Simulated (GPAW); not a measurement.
SrFeO3:

```
Sr Fe O
1.0
     3.82881    0.00000    0.00000
     0.00000    3.82881    0.00000
     0.00000    0.00000    3.82881
Sr Fe O
1 1 3
Direct
  0.00000 0.00000 0.00000
  0.50000 0.50000 0.50000
  0.50000 0.50000 0.00000
  0.50000 0.00000 0.50000
  0.00000 0.50000 0.50000
```

The cell is a database's computed one.

Base run:

| Property | Result |
| --- | --- |
| Program | GPAW 26.7.0 |
| Functional | PBEsol |
| Potentials or basis | PAW data sets generated in the run's folder for this functional |
| Cutoff | 800 eV |
| Basis | pw |
| k mesh | 5 × 5 × 5 |
| Occupations | fermi-dirac, width 0.05 eV |
| Spin | collinear spin, ferromagnetic start |
| Starting moments | [0.0, 3.0, 0.0, 0.0, 0.0] μB |
| Hubbard terms | Fe d U = 6 eV |

Its results: band gap on the k mesh none (metal or under the smearing width); pressure 7.2 GPa; net moment 4.25 μB per cell; site moments Sr +0.00; Fe +3.99; O +0.04 μB.

After a change of settings the same cell gave: band gap on the k mesh none (metal or under the smearing width); pressure 0.4 GPa; net moment 3.84 μB per cell; site moments Sr +0.01; Fe +3.35; O +0.09 μB. Which change was it?
A. hubbard terms from Fe d U = 6 eV to none
B. hubbard terms from Fe d U = 6 eV to Fe d U = 5 eV
C. hubbard terms from Fe d U = 6 eV to Fe d U = 2 eV
D. k mesh from 5 × 5 × 5 to 7 × 7 × 7; hubbard terms from Fe d U = 6 eV to none

C.

Caveats: a cell with one magnetic atom can't hold antiferromagnetic order, which such compounds often take.

Not every run made on this cell is shown here.

Wall time of the runs with 5 atoms in the input: PBEsol+U single point (6 runs), 38 to 42 s each; PBEsol single point (2 runs), 39 to 68 s each; LDA band structure, 2.4 min. They ran on one thread of Arm Neoverse V2. This isn't a like-for-like benchmark. The hosts were shared with other jobs, which can slow a run.
